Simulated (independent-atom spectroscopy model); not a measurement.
# Simulated characterisation of Sr₂GeSe₄

Density 4.659 g/cm³ (from a cell in the Crystallography Open Database); formula mass 564 g/mol; mass fractions Sr 31.1 %, Ge 12.9 %, Se 56.0 %.

**Photon attenuation.** Mixture-rule values, computed from tabulated elemental coefficients (Elam et al. 2002): photoabsorption, coherent and incoherent scattering.

```csv
hν (keV),μ/ρ (cm²/g),half-value layer (mm),photo (%),coherent (%),incoherent (%)
4.35,463.4,0.00321,99.2,0.8,0.0
15,76.11,0.0195,98.4,1.5,0.1
17.48,74.59,0.0199,98.7,1.2,0.1
59.54,2.626,0.567,90.0,5.4,4.6
81.1,1.152,1.29,82.4,7.2,10.5
122.1,0.4339,3.43,64.4,9.2,26.4
140.5,0.3259,4.56,56.3,9.5,34.2
146,0.3030,4.91,53.9,9.5,36.5
300,0.1174,12.7,16.7,6.3,77.0
661.7,0.07045,21.1,3.5,2.2,94.3
```

**Electron-excited X-ray lines.** Calculated thin-foil intensities (RBEB ionisation, xraylib yields and rates) for an ideal detector. Only a fixed set of main lines is modelled (Kα, Kβ; from Sc Lℓ, Lη, Lα, Lβ1-4,6,15, Lγ1-3; from Gd Mα and Mβ, which are rough), and Siegbahn partners within 80 eV are merged at their weighted mean. Lines under 0.5 % are left out.

Conditions: 300 keV beam, spectrum up to 40 keV.

Peaks as energy (keV) (assignment, relative intensity): 1.037 (Ge Lℓ, 1.2), 1.188 (Ge Lα1,2, 24.8), 1.204 (Se Lℓ, 4.5), 1.219 (Ge Lβ1, 10.5), 1.245 (Se Lη, 1.7), 1.291 (Ge Lβ3,4, 1.4), 1.379 (Se Lα1,2, 100.0), 1.419 (Se Lβ1, 42.8), 1.490 (Se Lβ3,4, 5.9), 1.582 (Sr Lℓ, 2.1), 1.649 (Sr Lη, 0.77), 1.806 (Sr Lα1,2, 52.0), 1.872 (Sr Lβ1, 22.3), 1.943 (Sr Lβ3,4, 3.1), 9.876 (Ge Kα1,2, 22.3), 10.980 (Ge Kβ1,3, 3.2), 11.208 (Se Kα1,2, 81.4), 12.494 (Se Kβ1,3, 12.2), 12.652 (Se Kβ2, 0.67), 14.142 (Sr Kα1,2, 33.1), 15.832 (Sr Kβ1,3, 5.2), 16.085 (Sr Kβ2, 0.67).

**X-ray fluorescence.** Calculated with the Sherman equation for a thick sample under monochromatic light: primary fluorescence only, ideal detector. Only a fixed set of main lines is modelled (Kα, Kβ; from Sc Lℓ, Lη, Lα, Lβ1-4,6,15, Lγ1-3; from Gd Mα and Mβ, which are rough), and Siegbahn partners within 80 eV are merged at their weighted mean. Lines under 1 keV or 0.3 % are left out.

Conditions: 17.479 keV photons, incidence 45°, take-off 45° from the surface.

| energy (keV) | assignment | relative intensity | depth (μm) |
| --- | --- | --- | --- |
| 9.876 | Ge Kα1,2 | 19.7 | 12 |
| 10.980 | Ge Kβ1,3 | 3.1 | 13 |
| 11.208 | Se Kα1,2 | 100.0 | 12 |
| 12.494 | Se Kβ1,3 | 16.8 | 13 |
| 12.652 | Se Kβ2 | 0.93 | 13 |
| 14.142 | Sr Kα1,2 | 65.9 | 9.3 |
| 15.832 | Sr Kβ1,3 | 12.1 | 11 |
| 16.085 | Sr Kβ2 | 1.6 | 11 |

The depth is the 1/e sampling depth of each line in this geometry.

**Photoelectron survey.** Simulated without chemical shifts from Dirac-Slater cross sections, dipole angular factors and TPP-2M paths; analyser transmission is flat. The TPP-2M gap parameter is set to 0, which shortens the paths if the solid is an insulator. Listed are full shells bound by more than 14 eV, with kinetic energy above 150 eV and area above 1 % of the strongest (a doublet is listed only if both partners pass the cuts on binding and kinetic energy, and then whole if its stronger partner passes 1 %); Auger lines and the 2s levels of N, O and F are left out, and shallow levels are bands in real solids.

Conditions: photon energy 1486.7 eV, 54.7° between source and analyser.

```
binding energy (eV)  assignment  relative intensity
               20.1    Sr 4p3/2                 9.2
               21.6    Sr 4p1/2                 4.8
               29.2    Ge 3d5/2                 7.5
               29.8    Ge 3d3/2                 5.2
               38.9       Sr 4s                 5.2
               54.6    Se 3d5/2                47.8
               55.5    Se 3d3/2                32.8
              120.8    Ge 3p3/2                20.4
              124.9    Ge 3p1/2                10.6
              134.2    Sr 3d5/2                50.3
              136.0    Sr 3d3/2                34.6
              160.7    Se 3p3/2               100.0
              166.5    Se 3p1/2                51.7
              180.1       Ge 3s                10.2
              229.6       Se 3s                46.2
              270.0    Sr 3p3/2                68.6
              280.3    Sr 3p1/2                35.1
              358.7       Sr 3s                28.0
             1217.0    Ge 2p3/2                63.5
             1248.1    Ge 2p1/2                30.3
```
